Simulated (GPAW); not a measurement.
The system is GeI2.

```xyz
3
Lattice="4.1300 0.0000 0.0000 -2.0650 3.5767 0.0000 0.0000 0.0000 6.7900" Properties=species:S:1:pos:R:3 pbc="T T T"
I     2.0650    1.1922    5.0925
I     0.0000    2.3845    1.6975
Ge    0.0000    0.0000    0.0000
```

* Program: GPAW 26.7.0
* Task: relaxation of cell and atoms
* Functional: PBEsol
* Dispersion: D4
* Potentials or basis: PAW data sets generated in the run's folder for this functional
* Cutoff: 600 eV
* Basis: pw
* k mesh: 8 × 8 × 4
* Occupations: fermi-dirac, width 0.05 eV
* Spin: no spin polarisation

At the start: pressure 1.0 GPa; volume 33.43 Å³/atom.

Task: How do energy, volume and symmetry change on relaxing?

Result: Over 13 steps the energy falls by 6.9 meV/atom and the volume is 33.13 Å³/atom (-0.9 %); space group P-3m1 (No. 164, to 0.05 Å).

Step by step:
```csv
step,energy change (eV),largest force (eV/Å),pressure (GPa),volume (Å³)
1,0.0000,0.3082,0.96,100.30
2,-0.0041,0.2677,0.77,100.59
3,-0.0149,0.0557,-0.20,102.10
4,-0.0151,0.0449,-0.24,102.12
5,-0.0163,0.0005,-0.36,101.88
6,-0.0178,0.0373,-0.38,101.20
7,-0.0193,0.0539,-0.23,100.02
8,-0.0198,0.0325,-0.04,99.39
9,-0.0200,0.0091,0.05,99.26
10,-0.0201,0.0028,0.07,99.26
11,-0.0203,0.0120,0.09,99.31
12,-0.0204,0.0186,0.09,99.36
13,-0.0206,0.0131,0.04,99.40
```

Final structure:
```xyz
3
Lattice="4.1503 0.0000 0.0000 -2.0752 3.5943 0.0000 0.0000 0.0000 6.6631" Properties=species:S:1:pos:R:3 pbc="T T T"
I     2.0752    1.1981    4.9266
I     0.0000    2.3962    1.7365
Ge    0.0000    0.0000    0.0000
```

Caveat: the real-space grid changes only in steps as the cell moves.

Time and hardware: the PBEsol+D4 cell relaxation behind this (3 atoms in its input) needed 16 min of wall time on one thread of Arm Neoverse V1. The host was shared with other jobs, which can slow a run.
